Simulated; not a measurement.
# GaFe3

```
Ga Fe
1.0
     3.70100    0.00000    0.00000
     0.00000    3.70100    0.00000
     0.00000    0.00000    3.70100
Ga Fe
1 3
Direct
  0.00000 0.00000 0.00000
  0.00000 0.50000 0.50000
  0.50000 0.00000 0.50000
  0.50000 0.50000 0.00000
```

Atoms are numbered in the order listed.

The cell comes from COD entry 1525230, which wasn't checked; take it as a given geometry.

Other magnetic orders may lie lower; this is the state that the run reached.

Levels of theory: DFT, PBE, all-electron LAPW, scalar-relativistic; DFT, PBE, PAW with the program's default frozen-core files, scalar-relativistic; DFT, PBE, all-electron PAW with datasets made for the crystal, scalar-relativistic.

For LAPW: a Γ-centred 9×9×9 k mesh, Fermi–Dirac smearing of 0.03 eV, basis error target 1 meV/atom, spin-polarised from start moments Fe2 3, Fe3 3, Fe4 3 μB. PAW takes a cutoff of 420 eV at this cell. The crystal-made all-electron datasets (AE datasets) take a cutoff of 280 eV at this cell. The runs share mesh, smearing and spin set-up. Values come from LAPW unless marked.

```yaml
Band_gap: "none: bands cross the Fermi level, a metal"
Volume_per_atom: 12.67 Å³
```

Q: Predict this quantity. Density of states at the Fermi level (0.2 eV bin).

A: 1.47 states/eV per cell.

Q: Give the computed value. Bader charges (from the PAW run).

A: Ga1 -0.04, Fe2 +0.01 e.

Q: Give the computed value. Löwdin charges (with 0.48 e of the cell spilling out of the atomic basis, so their sizes and signs hang on that basis).

A: Ga1 -1.06, Fe2 0.51 e.

Q: Predict this quantity. Contact hyperfine fields (crystal-made datasets).

A: Ga1 -8.3, Fe2 -22.9 T, core polarisation included, positive along the moment of the spin-up electrons.

Q: Moments in the spheres: what does the calculation give?

A: Ga1 -0.15, Fe2 2.44 μB.

Q: Moment of the cell: what does the calculation give?

A: 7.04 μB.

Q: Pressure at this cell: what does the calculation give?

A: -5.93 GPa.

Timing: 3 timed runs behind this (inputs of 4 atoms) took 30 to 71 s of wall time each, on one thread (processor not recorded). The program was a development build.
